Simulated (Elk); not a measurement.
# ZnAg (Pm-3m) in Elk: tuning mixer

Aim: find the choice of mixer that runs ZnAg fastest, at PBE. This setting moves, with any that are tied to it; all else stays.

Everything below comes from runs of Elk 11.2.3 (patched build). Logs are shortened: lines on timing, memory, paths and dates and some standing lists are left out, and cuts for length are marked.

## 1. The structure

The structure is cubic, space group Pm-3m (No. 221). The conventional cell has a = 3.156 Å, b = 3.156 Å, c = 3.156 Å, α = 90.00°, β = 90.00°, γ = 90.00°. Around Ag (site symmetry m-3m) lie 8 Zn at 2.73 Å. Around Zn (site symmetry m-3m) lie 8 Ag at 2.73 Å.

## 2. With mixer Broyden

elk.in

```
tasks
  0

xctype
  20

rgkmax
  8.0

gmaxvr
  14.0

lmaxapw
  9

lmaxo
  8

nrmtscf
  1.5

nempty
  8

epspot
  1e-06

epsengy
  1e-05

maxscl
  80

stype
  3

swidth
  0.001837466

mixtype
  3

tforce
  .true.

sppath
  './'

avec
  5.96397564932 0.00000000000 0.00000000000
  0.00000000000 5.96397564932 0.00000000000
  0.00000000000 0.00000000000 5.96397564932

atoms
  2
  'Ag.in'
  1
  0.0000000000 0.0000000000 0.0000000000   0.000 0.000 0.000
  'Zn.in'
  1
  0.5000000000 0.5000000000 0.5000000000   0.000 0.000 0.000

ngridk
  8 8 8
```

Ag.in

```
 'Ag'                                       : spsymb
 'silver'                                   : spname
  -47.0000                                  : spzn
   196631.6998                              : spmass
  0.291730E-06    2.5700    45.2731    600    : rminsp, rmt, rmaxsp, nrmt
  15                                        : nstsp
   1   0   1   2.00000  T                   : nsp, lsp, ksp, occsp, spcore
   2   0   1   2.00000  T
   2   1   1   2.00000  T
   2   1   2   4.00000  T
   3   0   1   2.00000  T
   3   1   1   2.00000  T
   3   1   2   4.00000  T
   3   2   2   4.00000  T
   3   2   3   6.00000  T
   4   0   1   2.00000  F
   4   1   1   2.00000  F
   4   1   2   4.00000  F
   4   2   2   4.00000  F
   4   2   3   6.00000  F
   5   0   1   1.00000  F
   1                                        : apword
    0.1500   0  F                           : apwe0, apwdm, apwve
   0                                        : nlx
   6                                        : nlorb
   0   2                                    : lorbl, lorbord
    0.1500   0  F                           : lorbe0, lorbdm, lorbve
    0.1500   1  F
   1   2                                    : lorbl, lorbord
    0.1500   0  F                           : lorbe0, lorbdm, lorbve
    0.1500   1  F
   2   2                                    : lorbl, lorbord
    0.1500   0  F                           : lorbe0, lorbdm, lorbve
    0.1500   1  F
   0   2                                    : lorbl, lorbord
    0.1500   0  F                           : lorbe0, lorbdm, lorbve
   -3.4920   0  T
   1   2                                    : lorbl, lorbord
    0.1500   0  F                           : lorbe0, lorbdm, lorbve
   -2.0961   0  T
   2   2                                    : lorbl, lorbord
    0.1500   0  F                           : lorbe0, lorbdm, lorbve
   -0.2735   0  T
```

Zn.in

```
 'Zn'                                       : spsymb
 'zinc'                                     : spname
  -30.0000                                  : spzn
   119233.3130                              : spmass
  0.365148E-06    2.3700    37.9880    500    : rminsp, rmt, rmaxsp, nrmt
  10                                        : nstsp
   1   0   1   2.00000  T                   : nsp, lsp, ksp, occsp, spcore
   2   0   1   2.00000  T
   2   1   1   2.00000  T
   2   1   2   4.00000  T
   3   0   1   2.00000  T
   3   1   1   2.00000  F
   3   1   2   4.00000  F
   3   2   2   4.00000  F
   3   2   3   6.00000  F
   4   0   1   2.00000  F
   1                                        : apword
    0.1500   0  F                           : apwe0, apwdm, apwve
   0                                        : nlx
   5                                        : nlorb
   0   2                                    : lorbl, lorbord
    0.1500   0  F                           : lorbe0, lorbdm, lorbve
    0.1500   1  F
   1   2                                    : lorbl, lorbord
    0.1500   0  F                           : lorbe0, lorbdm, lorbve
    0.1500   1  F
   2   2                                    : lorbl, lorbord
    0.1500   0  F                           : lorbe0, lorbdm, lorbve
    0.1500   1  F
   1   2                                    : lorbl, lorbord
    0.1500   0  F                           : lorbe0, lorbdm, lorbve
   -3.0221   0  T
   2   2                                    : lorbl, lorbord
    0.1500   0  F                           : lorbe0, lorbdm, lorbve
   -0.3778   0  T
```

Potentials or basis: APW+lo.

The run is started by

```sh
OMP_NUM_THREADS=16 elk
```

INFO.OUT:

```text
┌─────────────────────────┐
│ Elk code version 11.2.3 │
└─────────────────────────┘

All units are atomic (Hartree, Bohr, etc.)

┌─────────────────────────────────────────────────┐
│ Ground-state run starting from atomic densities │
└─────────────────────────────────────────────────┘

Lattice vectors :
   5.963975649       0.000000000       0.000000000
   0.000000000       5.963975649       0.000000000
   0.000000000       0.000000000       5.963975649

Reciprocal lattice vectors :
   1.053522965       0.000000000       0.000000000
   0.000000000       1.053522965       0.000000000
   0.000000000       0.000000000       1.053522965

Unit cell volume      :    212.1326829
Brillouin zone volume :    1.169316345

Muffin-tin inner radius fraction :   0.1000000000E-01

Nuclei treated as point charges

Species : 1 (Ag)
 parameters loaded from : Ag.in
 name : silver
 nuclear charge    :   -47.00000000
 electronic charge :    47.00000000
 atomic mass :    196631.6998
 muffin-tin radius :    2.570000000
 number of radial points in muffin-tin :    897
 inner part over the whole radius :   0.9935885419E-02
 number on inner part of muffin-tin    :    645
 approximate nuclear radius :   0.8648227117E-04
 number of mesh points to nuclear radius :    334
 atomic positions (lattice), magnetic fields (Cartesian) :
  1 :   0.00000000  0.00000000  0.00000000    0.00000000  0.00000000  0.00000000

Species : 2 (Zn)
 parameters loaded from : Zn.in
 name : zinc
 nuclear charge    :   -30.00000000
 electronic charge :    30.00000000
 atomic mass :    119233.3130
 muffin-tin radius :    2.370000000
 number of radial points in muffin-tin :    749
 inner part over the whole radius :   0.9801906758E-02
 number on inner part of muffin-tin    :    534
 approximate nuclear radius :   0.7484757725E-04
 number of mesh points to nuclear radius :    267
 atomic positions (lattice), magnetic fields (Cartesian) :
  1 :   0.50000000  0.50000000  0.50000000    0.00000000  0.00000000  0.00000000

Total number of atoms per unit cell :    2
Total muffin-tin volume :    126.8644061
 ratio of muffin-tin to unit cell volume :   0.5980427171

Spin treatment :
 spin-unpolarised

Number of Bravais lattice symmetries :   48
Number of crystal symmetries         :   48
Crystal has inversion symmetry
Real symmetric eigensolver will be used

k-point grid :      8     8     8
k-point offset :    0.000000000       0.000000000       0.000000000
k-point set is reduced with full crystal symmetry group
Total number of k-points :       35

Muffin-tin radius times maximum |G+k| :    8.000000000
 using average radius
Maximum |G+k| for APW functions       :    3.238866397
Maximum (1/2)|G+k|²                   :    5.245127768
Maximum |G| for potential and density :    14.00000000
Constant for pseudocharge density :    9
[... 76 lines left out ...]
 valence                     :    37.00000000
 interstitial                :    2.375912285
 muffin-tins (core leakage)
  species : 1 (Ag)
   atom 1                    :    45.77887175     ( -0.1149756443E-05)
  species : 2 (Zn)
   atom 1                    :    28.84521596     (  0.1001325518E-03)
 total in muffin-tins        :    74.62408771
 total calculated charge     :    77.00000193
 total charge                :    77.00000000
 error                       :   0.1931417842E-05

┌─────────────────┐
│ Loop number : 2 │
└─────────────────┘

Energies :
 Fermi                       :     0.13852109434730
 sum of occupied eigenvalues :     -4217.6072995864
 electron kinetic            :      7386.2297642661
 core electron kinetic       :      6982.9318291336
 Coulomb                     :     -14279.357287742
 Coulomb potential           :     -11320.799128755
 nuclear-nuclear             :     -929.12999237678
 electron-nuclear            :     -15407.753165054
 Madelung                    :     -8618.9577233639
 xc potential                :     -283.03793509735
 exchange                    :     -216.71829361621
 correlation                 :     -3.9797882089556
 electron entropic           :    -0.25120291806400E-03
 total energy                :     -7113.8258565035
[... 9 lines left out ...]
Charges :
 core                        :    40.00000000
 valence                     :    37.00000000
 interstitial                :    2.370553946
 muffin-tins (core leakage)
  species : 1 (Ag)
   atom 1                    :    45.78536774     ( -0.1149761044E-05)
  species : 2 (Zn)
   atom 1                    :    28.84407832     (  0.1000190526E-03)
 total in muffin-tins        :    74.62944605
 total calculated charge     :    77.00000202
 total charge                :    77.00000000
 error                       :   0.2019030802E-05

RMS change in Kohn-Sham potential (target) :   0.1437026643     (  0.1000000000E-05)
Absolute change in total energy (target)   :   0.1095278340     (  0.1000000000E-04)

[... 14 loops left out; their totals and residuals stand in TOTENERGY.OUT and RMSDVS.OUT ...]

┌──────────────────┐
│ Loop number : 17 │
└──────────────────┘

Energies :
 Fermi                       :     0.25931544362495
 sum of occupied eigenvalues :     -4211.0895599592
 electron kinetic            :      7392.3497271392
 core electron kinetic       :      6982.5798726363
 Coulomb                     :     -14284.607595726
 Coulomb potential           :     -11315.241280525
 nuclear-nuclear             :     -929.12999237678
 electron-nuclear            :     -15423.800670281
 Madelung                    :     -8626.9869554633
 xc potential                :     -288.19800657305
 exchange                    :     -217.18456250085
 correlation                 :     -3.9817238307286
 electron entropic           :    -0.93574596139631E-04
 total energy                :     -7113.4242484930
[... 9 lines left out ...]
Charges :
 core                        :    40.00000000
 valence                     :    37.00000000
 interstitial                :    2.177832324
 muffin-tins (core leakage)
  species : 1 (Ag)
   atom 1                    :    45.97684790     ( -0.1149822069E-05)
  species : 2 (Zn)
   atom 1                    :    28.84531977     (  0.9565994251E-04)
 total in muffin-tins        :    74.82216768
 total calculated charge     :    77.00001094
 total charge                :    77.00000000
 error                       :   0.1093779183E-04

RMS change in Kohn-Sham potential (target) :   0.2143595129E-07 (  0.1000000000E-05)
Absolute change in total energy (target)   :   0.9885885447E-05 (  0.1000000000E-04)

Convergence targets achieved

┌──────────────────┐
│ Loop number : 18 │
└──────────────────┘

Energies :
 Fermi                       :     0.25931547190143
 sum of occupied eigenvalues :     -4211.0895579437
 electron kinetic            :      7392.3497297157
 core electron kinetic       :      6982.5798741959
 Coulomb                     :     -14284.607596120
 Coulomb potential           :     -11315.241280961
 nuclear-nuclear             :     -929.12999237678
 electron-nuclear            :     -15423.800670680
 Madelung                    :     -8626.9869556400
 xc potential                :     -288.19800669859
 exchange                    :     -217.18456250393
 correlation                 :     -3.9817238278199
 electron entropic           :    -0.93574559695604E-04
 total energy                :     -7113.4242463110
[... 9 lines left out ...]
Charges :
 core                        :    40.00000000
 valence                     :    37.00000000
 interstitial                :    2.177832274
 muffin-tins (core leakage)
  species : 1 (Ag)
   atom 1                    :    45.97684794     ( -0.1149822069E-05)
  species : 2 (Zn)
   atom 1                    :    28.84531978     (  0.9565994220E-04)
 total in muffin-tins        :    74.82216773
 total calculated charge     :    77.00001094
 total charge                :    77.00000000
 error                       :   0.1093779171E-04

┌──────────────────────────────┐
│ Self-consistent loop stopped │
└──────────────────────────────┘

Wrote STATE.OUT

Warning : forces can be off the total's slope at a low rgkmax or by a GGA

Forces :
 species :    1 (Ag)
  atom :    1
   Hellmann-Feynman          :     0.00000000    0.00000000    0.00000000
   IBS                       :    -0.00000000    0.00000000    0.00000000
   total force               :     0.00000000    0.00000000    0.00000000
   total magnitude           :     0.00000000
 species :    2 (Zn)
  atom :    1
   Hellmann-Feynman          :     0.00000000    0.00000000    0.00000000
   IBS                       :    -0.00000000    0.00000000    0.00000000
   total force               :    -0.00000000    0.00000000    0.00000000
   total magnitude           :     0.00000000
```

Run time: 6.3 s. Hardware: 16 threads of Arm Neoverse N1, host not shared; peak memory 0.22 GiB.

What came out:

- Free energy: -193566.1347 eV
- Band gap on the k mesh: none (metal or under the smearing width)
- Density of states at the Fermi level: 0.23 states/eV per cell

## 3. With mixer Broyden, history 3

Edit elk.in of step 2 so:

```diff
@@ -42,2 +42,5 @@
 
+mixsdb
+  3
+
 tforce
```

Ag.in is that of step 2.

Zn.in is that of step 2.

Potentials or basis: APW+lo.

The run is started by

```sh
OMP_NUM_THREADS=16 elk
```

Wall time 6.3 s (16 threads of Arm Neoverse N1, host not shared); peak memory 0.22 GiB.

The run converged. Its results:

```yaml
Free_energy: -193566.1347 eV
Band_gap_on_the_k_mesh: none (metal or under the smearing width)
Density_of_states_at_the_Fermi_level: 0.23 states/eV per cell
```

## 4. With mixer Broyden, history 10

Edit elk.in of step 3 so:

```diff
@@ -43,3 +43,3 @@
 mixsdb
-  3
+  10
```

Ag.in is that of step 3.

Zn.in is that of step 3.

The run is started by

```sh
OMP_NUM_THREADS=16 elk
```

It took 6.7 s on 16 threads of Arm Neoverse N1, host not shared; peak memory 0.23 GiB.

Results (log left out):

```yaml
Free_energy: -193566.1347 eV
Band_gap_on_the_k_mesh: none (metal or under the smearing width)
Density_of_states_at_the_Fermi_level: 0.23 states/eV per cell
```

## 5. With mixer adaptive linear

Edit elk.in of step 4 so:

```diff
@@ -40,6 +40,3 @@
 mixtype
-  3
-
-mixsdb
-  10
+  1
```

Ag.in is that of step 4.

Zn.in is that of step 4.

The run is started by

```sh
OMP_NUM_THREADS=16 elk
```

It took 8.6 s on 16 threads of Arm Neoverse N1, host not shared; peak memory 0.22 GiB.

It converged, with:

| Property | Result |
| --- | --- |
| Free energy | -193566.1347 eV |
| Band gap on the k mesh | none (metal or under the smearing width) |
| Density of states at the Fermi level | 0.23 states/eV per cell |

## 6. With mixer adaptive linear, beta0 0.2

Edit elk.in of step 5 so:

```diff
@@ -42,2 +42,5 @@
 
+beta0
+  0.2
+
 tforce
```

Ag.in is that of step 5.

Zn.in is that of step 5.

Potentials or basis: APW+lo.

The run is started by

```sh
OMP_NUM_THREADS=16 elk
```

It took 7.6 s on 16 threads of Arm Neoverse N1, host not shared; peak memory 0.22 GiB.

The run converged. Its results:

* Free energy: -193566.1347 eV
* Band gap on the k mesh: none (metal or under the smearing width)
* Density of states at the Fermi level: 0.23 states/eV per cell

## 7. With mixer linear 0.1

Edit elk.in of step 6 so:

```diff
@@ -40,6 +40,6 @@
 mixtype
-  1
+  0
 
 beta0
-  0.2
+  0.1
```

Ag.in is that of step 6.

Zn.in is that of step 6.

The run is started by

```sh
OMP_NUM_THREADS=16 elk
```

Wall time 26 s (16 threads of Arm Neoverse N1, host not shared); peak memory 0.22 GiB.

The run did not converge.

## 8. With mixer linear 0.3

Edit elk.in of step 7 so:

```diff
@@ -43,3 +43,3 @@
 beta0
-  0.1
+  0.3
```

Ag.in is that of step 7.

Zn.in is that of step 7.

The run is started by

```sh
OMP_NUM_THREADS=16 elk
```

It took 12 s on 16 threads of Arm Neoverse N1, host not shared; peak memory 0.22 GiB.

The run converged. Its results:

```yaml
Free_energy: -193566.1350 eV
Band_gap_on_the_k_mesh: none (metal or under the smearing width)
Density_of_states_at_the_Fermi_level: 0.23 states/eV per cell
```

## 9. With mixer Broyden on the density

Edit elk.in of step 8 so:

```diff
@@ -40,6 +40,6 @@
 mixtype
-  0
+  3
 
-beta0
-  0.3
+mixrho
+  .true.
```

Ag.in is that of step 8.

Zn.in is that of step 8.

Potentials or basis: APW+lo.

The run is started by

```sh
OMP_NUM_THREADS=16 elk
```

Wall time 6.6 s (16 threads of Arm Neoverse N1, host not shared); peak memory 0.23 GiB.

The run converged. Its results:

```
Free energy                          : -193566.1347 eV
Band gap on the k mesh               : none (metal or under the smearing width)
Density of states at the Fermi level : 0.23 states/eV per cell
```

## 10. The series at a glance

```
                     mixer  energy less the last converged row (meV/atom)  SCF cycles  wall time (s)  peak memory (GiB)
                   Broyden                                          -0.01          18            6.3               0.22
        Broyden, history 3                                          -0.01          18            6.3               0.22
       Broyden, history 10                                          -0.01          19            6.7               0.23
           adaptive linear                                          -0.01          25            8.6               0.22
adaptive linear, beta0 0.2                                          -0.02          22            7.6               0.22
                linear 0.1                                  not converged           -              -                  -
                linear 0.3                                          -0.14          37             12               0.22
    Broyden on the density                                           0.00          19            6.6               0.23
```

Fastest here: Broyden (6.3 s), level within noise with Broyden, history 3, Broyden, history 10, Broyden on the density; slowest of those that converged: linear 0.3 (12 s). These are single runs, one after another on one machine, so differences under about a fifth mean little.
